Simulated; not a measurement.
## Calculated gradients around a point defect for In2O3 with Bi replacing In

Defect: Bi replacing In, neutral cell, 40 atoms; a supercell of In2O3 (corundum type, R-3c) built from a computed structure from the Materials Project (it need not be an observed phase), with all atoms left at the host's positions.

```cif
data_In15BiO24
_symmetry_space_group_name_H-M 'R3:H'
_symmetry_Int_Tables_number 146
_cell_length_a 11.0324
_cell_length_b 11.0324
_cell_length_c 14.5911
_cell_angle_alpha 90.000
_cell_angle_beta 90.000
_cell_angle_gamma 120.000
loop_
_atom_site_label
_atom_site_type_symbol
_atom_site_symmetry_multiplicity
_atom_site_Wyckoff_symbol
_atom_site_fract_x
_atom_site_fract_y
_atom_site_fract_z
Bi Bi 3 a 0.0000 0.0000 0.6429
In2 In 9 b 0.8333 0.1667 0.3096
In5 In 3 a 0.0000 0.0000 0.8571
In6 In 9 b 0.8333 0.1667 0.5238
In9 In 3 a 0.0000 0.0000 0.3571
In10 In 9 b 0.1667 0.8333 0.6904
In13 In 3 a 0.0000 0.0000 0.1429
In14 In 9 b 0.1667 0.8333 0.4762
O17 O 9 b 0.8333 0.8149 0.4167
O18 O 9 b 0.3333 0.3149 0.4167
O19 O 9 b 0.8333 0.3149 0.4167
O20 O 9 b 0.0000 0.1482 0.7500
O29 O 9 b 0.1667 0.1851 0.5833
O30 O 9 b 0.6667 0.6851 0.5833
O31 O 9 b 0.1667 0.6851 0.5833
O32 O 9 b 0.0000 0.8518 0.2500
```

One atom of each set is listed; the run and its k-mesh use a cell of 40 atoms with edges of 8.01, 8.01, 8.01 Å.

All values are calculated (DFT, PBE, plane waves and PAW, scalar-relativistic, 420 eV cutoff, Γ-centred 3×3×3 k-points, Fermi–Dirac smearing 0.01 eV), not measured.

V_zz is the principal component of the electric field gradient with the largest magnitude, η = (V_xx − V_yy)/V_zz and C_Q = eQV_zz/h.

Moments used: Q(209Bi) = -516.0 mb; Q(17O) = -25.58 mb; Q(115In) = 772.0 mb.

The last gradient column comes from a run on the pure host: its own cell of 10 atoms at the same lattice, PBE, 6×6×6 k-points, atoms as given. Small differences can come from the two k-meshes. Its pressure is 5 GPa.

**Question.** What gradients do the nuclei at and around the defect feel?

**Answer.** The run is not spin-polarised.

| site | atoms alike | distance (Å) | V_zz (10²¹ V/m²) | η | C_Q (MHz) | V_zz (η) in the pure host |
| --- | --- | --- | --- | --- | --- | --- |
| Bi | 1 | 0.00 | 11.65 | 0.00 | -145 | In 4.38 (0.00) |
| O29 | 3 | 2.13 | -3.75 | 0.71 | 2.32 | -4.55 (0.54) |
| O20 | 3 | 2.26 | -4.42 | 0.50 | 2.74 | -4.55 (0.54) |
| In5 | 1 | 3.13 | 4.78 | 0.00 | 89.3 | 4.38 (0.00) |
| In10 | 3 | 3.26 | 4.53 | 0.16 | 84.5 | 4.38 (0.00) |
| In6 | 3 | 3.63 | 4.30 | 0.18 | 80.4 | 4.38 (0.00) |
| In14 | 3 | 4.01 | 4.49 | 0.20 | 83.8 | 4.38 (0.00) |
| O19 | 3 | 5.15 | -4.51 | 0.55 | 2.79 | -4.55 (0.54) |
| In13 | 1 | 6.82 | 4.32 | 0.00 | 80.7 | 4.38 (0.00) |

The nearest sites are listed, then the nearest (where missing) and the farthest of each element, and those where the tensor moves most: 9 of 16 sites, with |V_zz| up to 4.53 on the others.

Against the pure host, among the host's own atoms, the gradient tensor moves most on O29 at 2.13 Å, by 1.41 along its most changed direction (V_zz from -4.55 to -3.75); on In13, the farthest listed (6.82 Å), it moves by 0.05.

The impurity has 6 O at 2.13–2.26 Å.

The defect repeats with the cell of 40 atoms, so it feels its images. In14, O19 and In13 lie about as near to a second image as to the first, so V_zz and η there (zeros too) aren't those beside a lone defect. Spin–orbit coupling is left out, which by the program's warning shifts gradients at and beside heavy atoms such as Bi by some per cent, and by up to a factor of two. The cell keeps the host's lattice, and with the defect in it the PBE pressure is 9 GPa. The neighbours have not yet relaxed around the defect (largest force 1.9 eV/Å), and relaxing can change the values around it severalfold.

Of two timed runs behind this (inputs of 10 to 40 atoms), the shorter took 17 s of wall time and the longer 3.1 min, on one thread of Arm Neoverse V1 or Arm Neoverse V2. Launch command: `dft run input.yaml --threads 1 --pin off --max-ram 3072MiB --backend cpu --events-out ev --progress --plain --runs-dir out`. The machines were shared, and the program was a development build.
